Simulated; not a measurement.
Al: all-electron results

```
Al
1.0
     0.00000    2.01946    2.01946
     2.01946    0.00000    2.01946
     2.01946    2.01946    0.00000
Al
1
Direct
  0.00000 0.00000 0.00000
```

The cell is the one relaxed in the Materials Project (mp-134), not relaxed further here; entries there can be hypothetical.

The calculation used an electronic-structure code, DFT, r2SCAN, all-electron LAPW, scalar-relativistic.

Sampling and basis: a Γ-centred 15×15×15 k mesh, Fermi–Dirac smearing of 0.03 eV, basis error target 0.25 meV/atom, no spin polarisation.

| Quantity | Value |
| --- | --- |
| Pressure at this cell | -2.82 GPa |
| Band gap | none: with an odd electron count and no spin polarisation the bands can't all be full, a metal in this set-up (spin order or a larger cell could open a gap) |
| Density of states at the Fermi level (0.2 eV bin) | 0.34 states/eV per cell |
| Volume per atom | 111.2 bohr³ |

Run time: the run behind this needed 15 s of wall time on one thread (processor not recorded). Command: `dft run input.yaml --threads 1 --pin off --max-ram 2048MiB --backend cpu --events-out ev --progress --plain --runs-dir out`. The program was a development build.
